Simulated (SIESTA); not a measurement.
Crystal: TaRu.

```
Ta Ru
1.0
     1.65412   -2.34161    0.00000
     1.65412    2.34161    0.00000
     0.00000    0.00000    4.16242
Ta Ru
1 1
Direct
  0.50000 0.50000 0.50000
  0.00000 0.00000 0.00000
```

The cell comes from a database or a generator and needn't be the stable form of this composition.

```yaml
Program: SIESTA 5.4.2
Task: single point
Functional: PBE
Potentials_or_basis: PseudoDojo 0.4 standard (PBE files)
Basis: DZP (energy shift 0.003 Ry; two zetas on semicore shells)
Grid_cutoff: 800 Ry
Energy_shift: 0.003 Ry
k_mesh: 10 × 10 × 7
Occupations: fermi-dirac, width 0.05 eV
Spin: no spin polarisation
```

On this cell: pressure 1.4 GPa; largest force under 0.003 eV/Å; band gap on the k mesh none (metal or under the smearing width).

The same run follows on a disturbed copy (atoms moved at random, drawn with an rms of 0.05 Å):

```xyz
2
Lattice="1.6541 -2.3416 0.0000 1.6541 2.3416 0.0000 0.0000 0.0000 4.1624" Properties=species:S:1:pos:R:3 pbc="T T T"
Ta    1.6834    0.0026    2.0644
Ru   -0.0193   -0.0762   -0.0576
```

Question: What does the disturbed cell give?

Answer: The energy (extrapolated to zero smearing) moves by +13.9 meV/atom; pressure 1.8 GPa; largest force 0.635 eV/Å; band gap on the k mesh none (metal or under the smearing width).

Forces on the atoms (eV/Å):
```
Ta  -0.253 -0.284 -0.509
Ru   0.252  0.283  0.508
```

Stress tensor (GPa, compression positive):
```
 2.97 -0.11  0.30
-0.11 -1.31  0.24
 0.30  0.24  3.82
```

Caveats: short orbitals over semicore shells can move pressures by several GPa; the basis of atomic orbitals isn't converged, which shifts pressures, moduli and gaps.

Of two timed runs behind this (PBE single point; inputs of 2 atoms), the shorter took 92 s of wall time and the longer 97 s, on one thread of Arm Neoverse V1. Launch command: `siesta TaRu.fdf > TaRu.out 2>&1`. The hosts were shared, so the times are rough.
